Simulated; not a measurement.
# MgO: checking an input

System: MgO, an experimental structure (space group Fm-3m); the cell holds 2 atoms. Source: COD entry 9006762, which need not be the ambient phase.

All numbers below come from DFT, PBE, PAW, plane waves, scalar-relativistic.

```yaml
crystal:
  lattice:
    - [0.0, 2.1515, 2.1515]
    - [2.1515, 0.0, 2.1515]
    - [2.1515, 2.1515, 0.0]
  atoms:
    - { symbol: Mg, position: [0.0, 0.0, 0.0] }
    - { symbol: O, position: [0.5, 0.5, 0.5] }
hamiltonian:
  xc: pbe
  pseudopotentials: { kind: paw }
basis:
  ecutwfc: 420
kpoints:
  mp_grid: { grid: [9, 9, 9] }
scf:
  occupations: { method: fermi_dirac, width: 0.1 }
  lower_state_search: "off"
  n_extra_bands: 0
  max_iter: 80
output:
  forces: true
  stress: true
```

Gaps of semilocal functionals run low against measured ones.

Launched as:
```sh
dft run input.yaml --threads 2 --pin off --max-ram 5120MiB --backend cpu --events-out ev --progress --plain --runs-dir out
```

Machine: 2 threads of Intel(R) Xeon(R) 6975P-C (Granite Rapids) (shared host).

Problem. Does the program run this input?

Solution. No, it refuses it: inconsistent input (scf.n_extra_bands, scf.occupations.method): n_bands = 8 leaves no empty band above the 8 bands per channel that the deck's 16 electrons occupy, and the occupations search for the Fermi level (a smearing at a finite width, or tetrahedra): a level found among occupied bands alone can fill a metal as an insulator [...]

Problem. What has to change?

Solution. The setting at fault is “0 bands beyond the filled ones”: with Fermi–Dirac smearing of 0.1 eV and the automatic number of bands the same cell converges in 6 iterations, with a gap of 4.15 eV on the k-mesh. Changes that cure it: 12 bands beyond the filled ones (6 iterations).
